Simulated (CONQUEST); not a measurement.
# LiPd under changes of volume

One of the cells (13.697 Å³/atom); the others are scaled copies at fixed shape and fractional positions:

```
Pd Li
1.0
     2.76730    0.00000    0.00000
     0.00000    4.13060    0.00000
     0.00000    0.00000    4.79310
Pd Li
2 2
Direct
  0.00000 0.50000 0.66667
  0.50000 0.50000 0.16667
  0.00000 0.00000 0.00000
  0.50000 0.00000 0.50000
```

- Program: CONQUEST 1.3
- Functional: PBE
- Potentials or basis: PseudoDojo NC PBE, DZP, grid of 32 × 40 × 48 points
- k mesh: 10 × 7 × 6
- Occupations: fermi-dirac, width 0.05 eV
- Spin: no spin polarisation

```csv
volume (Å³/atom),energy over the lowest point (meV/atom),pressure (GPa),largest force (eV/Å)
12.875,?,?,?
13.149,29.37,8.5,0.003
13.423,16.81,6.3,0.001
13.697,7.79,4.3,0.001
13.971,1.98,2.4,0.000
14.245,0.00,0.2,0.001
14.519,0.71,-1.1,0.003
```

**Question.** What does the run at 12.875 Å³/atom give?

**Answer.** Energy over the lowest point 46.35 meV/atom; pressure 11.5 GPa; largest force 0.003 eV/Å.

Worked out: A Birch-Murnaghan fit of order 3 (a polynomial in V^(-2/3)) to the other rows has its minimum at 14.30 Å³/atom with B0 = V·E''(V) = 96 GPa (rough, since the energies scatter) at fixed shape and positions, which overstates the stiffness. It gives 45.66 meV/atom at 12.875 Å³/atom, against the run's 46.35, and -dE/dV = 10.6 GPa, against 11.5.

Energies are extrapolated to zero smearing.

Caveats: the basis of atomic orbitals isn't converged, which shifts pressures, moduli and gaps.

Run times: 7 timed runs behind this (PBE equation of state) took 91 s to 2 min of wall time each (median 2 min), on one thread of AMD EPYC 9R45 (Zen 5). Launch command: `OMP_NUM_THREADS=1 Conquest`. The hosts were shared with other jobs, which can slow a run.
